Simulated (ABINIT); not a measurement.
NbRh: single point with PBE

NbRh:

```
Rh Nb
1.0
     2.84200    0.00000    0.00000
     0.00000    2.84200    0.00000
     0.00000    0.00000    3.80900
Rh Nb
1 1
Cartesian
  1.4210 1.4210 1.9045
  0.0000 0.0000 0.0000
```

- Program: ABINIT 10.8.3 (patched build)
- Task: single point
- Functional: PBE
- Potentials or basis: JTH PAW PBE v2.0
- Cutoff: 517 eV
- k mesh: 9 × 9 × 7
- Occupations: fermi-dirac, width 0.05 eV
- Spin: no spin polarisation
- Fine-grid cutoff: 1034.03 eV

| Item | Value |
| --- | --- |
| Pressure | 6.9 GPa |
| Band gap on the k mesh | none (metal or under the smearing width) |
| Valence electrons inside the program's atomic spheres | Rh 14.95; Nb 10.18 |

Stress tensor (GPa, compression positive):
```
5.71 0.00 0.00
0.00 5.71 0.00
0.00 0.00 9.43
```

Levels at points of the mesh, in eV from the Fermi level:
```tsv
k point	band 11	band 12	band 13	band 14	band 15	band 16	band 17	band 18	band 19
(0.00, 0.00, 0.00)	-5.01	-2.26	-2.26	-0.93	-0.69	1.22	4.18	4.18	4.47
```

Run time: 36 s on 1 thread of Arm Neoverse V1, on a shared host, peak memory 0.12 GiB.
